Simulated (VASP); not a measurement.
# GaAs: relaxation of the atoms

GaAs, Imm2 (no. 44), 2 atoms in the cell. AM05; PAW potentials As, Ga_d (PBE set).

The cell is changed on purpose: last atom moved by 0.05 Å along z.

What the run is for: geometry.

## Input

INCAR:
```
GGA = AM
ISMEAR = 0
SIGMA = 0.03
LWAVE = F
LCHARG = F
ISIF = 2
NSW = 120
PREC = Accurate
LASPH = T
LREAL = F
ALGO = Normal
EDIFF = 1E-7
NELM = 120
GGA_COMPAT = F
IBRION = 2
EDIFFG = -0.002
NELMIN = 4
ENCUT = 580
EFERMI = MIDGAP
KPAR = 2
```

KPOINTS:
```
Automatic mesh
0
Gamma
  7 7 7
  0 0 0
```

POSCAR:
```
GaAs
1.0
    0.0000000000      2.8268500000      2.8268500000
    2.8268500000      0.0000000000      2.8268500000
    2.8268500000      2.8268500000      0.0000000000
As Ga
1 1
Direct
    0.7500000000      0.7500000000      0.7500000000
    0.0088437700      0.0088437700     -0.0088437700
```

Commands:
```
cat potpaw_PBE.64/As/POTCAR potpaw_PBE.64/Ga_d/POTCAR > POTCAR
mpirun -np 2 vasp_std > vasp.out
```

## Result

- Ionic steps: 3
- SCF steps in all: 26

Ionic steps:

| Step | Energy (eV) | Largest force (eV/A) | SCF steps |
|---|---|---|---|
| 1 | -8.57854 | 0.4641 | 14 |
| 2 | -8.59002 | 0.0488 | 7 |
| 3 | -8.59015 | 0.0000 | 5 |

VASP 6.6.1 took 25 s on 2 cores (Intel Xeon Platinum 8488C (Sapphire Rapids)), a shared host.
